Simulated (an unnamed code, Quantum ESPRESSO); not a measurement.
This is a calculation of Co2Pd for Quantum ESPRESSO 7.5. Atoms were shifted at random by some hundredths of an Å from the given cell, which wasn't relaxed again for these runs. The cell comes from a database or a generator and needn't be the stable form of this composition.

The input pw.in:

```
&CONTROL
  calculation = 'scf'
  prefix = 'pwscf'
  outdir = './tmp'
  pseudo_dir = './pseudo'
  tprnfor = .true.
  tstress = .true.
  disk_io = 'nowf'
/
&SYSTEM
  ibrav = 0
  nat = 3
  ntyp = 2
  ecutwfc = 56
  ecutrho = 448
  nbnd = 37
  occupations = 'smearing'
  smearing = 'fd'
  degauss = 0.00367493
  nspin = 2
  starting_magnetization(1) = 0
  starting_magnetization(2) = 0.1176
/
&ELECTRONS
  conv_thr = 6d-10
  electron_maxstep = 120
  mixing_beta = 0.3
/
ATOMIC_SPECIES
Pd   106.4200 pd_pbesol_v1.4.uspp.F.UPF
Co    58.9332 co_pbesol_v1.2.uspp.F.UPF
CELL_PARAMETERS angstrom
   2.6379305253    0.0000000000    0.0000000000
  -1.3189652627    2.2845148484    0.0000000000
   0.0000000000    0.0000000000    6.3193440000
ATOMIC_POSITIONS crystal
Pd    -0.0248430000   -0.0045820000    0.0062320000
Co     0.6651080000    0.3304920000    0.3443880000
Co     0.3183260000    0.6764040000    0.6465590000
K_POINTS automatic
12 12 4 0 0 0
```

Potentials or basis: GBRV 1.5 PBEsol.

Command:

```bash
$ OMP_NUM_THREADS=1 mpirun -n 2 pw.x -nk 2 -in pw.in > pw.out
```

Question: Set up the same calculation for the unnamed code. Potentials or basis there: all-electron LAPW, scalar-relativistic.

Answer: As run (cutoffs and basis follow the program's own potentials, and thresholds, step limits or extra output files can differ):

Contents of input.yaml:

```yaml
crystal:
  lattice:
    - [2.6379305253, 0.0, 0.0]
    - [-1.3189652627, 2.2845148484, 0.0]
    - [0.0, 0.0, 6.319344]
  atoms:
    - { symbol: Pd, position: [-0.024843, -0.004582, 0.006232] }
    - { symbol: Co, position: [0.665108, 0.330492, 0.344388], spin: 2.0 }
    - { symbol: Co, position: [0.318326, 0.676404, 0.646559], spin: 2.0 }
kpoints:
  mp_grid: { grid: [12, 12, 4] }
scf:
  occupations: { method: fermi_dirac, width: 0.05 }
hamiltonian:
  xc: pbesol
  pseudopotentials: { kind: all_electron, lapw: { basis_error: 0.001 } }
magnetization:
  spin_polarized: true
output:
  forces: true
  stress: true
  eigenvalues: true
  populations: true
```

Potentials or basis: all-electron LAPW, scalar-relativistic.

Launch:

```sh
$ dft run input.yaml --threads 4 --pin off --max-ram 12288MiB --backend cpu --events-out ev --progress --plain --runs-dir out
```

Both were run:

|  | Quantum ESPRESSO | unnamed code |
| --- | --- | --- |
| Pressure | -9.6 GPa | -10.1 GPa |
| Largest force | 0.545 eV/Å | 0.537 eV/Å |
| Net moment | 3.87 μB per cell | 3.81 μB per cell |
| Absolute moment | 4.24 μB per cell | 4.14 μB per cell |

Where the unnamed code's input types no cutoff or centring, it takes its own default and a Γ-centred mesh.

The magnetic state is the one that the start led to; the real crystal's order can differ.

Pressure is positive in compression.

Wall-clock, with 3 atoms in the input: PBEsol single point in the unnamed code, 3.9 min on 4 threads of Arm Neoverse V1. Time covers all that its run computed. The hosts were shared with other jobs. The unnamed code was a development build.
